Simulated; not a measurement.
Crystal: CuO.

```
Cu O
1.0
     1.99097   -2.15355    0.00000
     1.99097    2.15355    0.00000
     0.00000    0.00000    5.15593
Cu O
2 2
Direct
  0.50000 0.00000 0.00000
  0.00000 0.50000 0.50000
  0.50000 0.50000 0.25000
  0.50000 0.50000 0.75000
```

Measurements of this composition are mostly on another form, of space group No. 15.

```yaml
Program: an electronic-structure code
Task: relaxation of cell and atoms
Functional: PBEsol
Potentials_or_basis: built-in PAW
Cutoff: "420 eV (not typed: the program's choice for these potentials)"
k_mesh: 9 × 9 × 5
Occupations: fermi-dirac, width 0.05 eV
Spin: no spin polarisation
Hubbard_terms: Cu d U = 2 eV
```

At the start: volume 11.05 Å³/atom.

**Question.** Where does the relaxation end?

**Answer.** It ends after 10 steps and the volume is 10.73 Å³/atom (-3.0 %); space group P4_2/mmc (No. 131, to 0.05 Å).

The path:
| step | energy change (eV) | largest force (eV/Å) | volume (Å³) |
| --- | --- | --- | --- |
| 1 | 0.0000 | 0.0000 | 44.21 |
| 2 | -0.0198 | 0.0000 | 43.55 |
| 3 | -0.0299 | 0.0000 | 42.83 |
| 4 | -0.0306 | 0.0000 | 42.94 |
| 5 | -0.0306 | 0.0000 | 42.93 |
| 6 | -0.0269 | 0.0000 | 42.93 |
| 7 | -0.0274 | 0.0000 | 42.90 |
| 8 | -0.0273 | 0.0000 | 42.90 |
| 9 | -0.0274 | 0.0000 | 42.90 |
| 10 | -0.0275 | 0.0000 | 42.90 |

Final structure:
```yaml
crystal:
  lattice:
    - [2.04505, -2.05697, 0.00000]
    - [2.04505, 2.05697, 0.00000]
    - [0.00000, 0.00000, 5.09970]
  atoms:
    - { symbol: Cu, position: [0.50000, 0.00000, 0.00000] }
    - { symbol: Cu, position: [0.00000, 0.50000, 0.50000] }
    - { symbol: O, position: [0.50000, 0.50000, 0.25000] }
    - { symbol: O, position: [0.50000, 0.50000, 0.75000] }
```

Caveat: the plane-wave basis is chosen anew once the cell has moved, so the energies of steps on either side of that aren't comparable; the pressure holds a Pulay correction of +0.7 GPa for the finite cutoff; the run has no spin polarisation; U without spin polarisation on a metal has little footing; the PAW data sets come from PBE, with cores solved anew for the run's functional, which leaves a small shift of forces and pressure.

The PBEsol+U cell relaxation behind this (4 atoms in its input) needed 2.2 min of wall time on 2 threads of Intel Xeon at 2.5 GHz (Skylake/Cascade Lake), with a peak memory of 0.46 GiB. The command was `dft run input.yaml --threads 2 --pin off --max-ram 5632MiB --backend cpu --events-out ev --progress --plain --runs-dir out`. The host was shared with other jobs. The program was a development build.
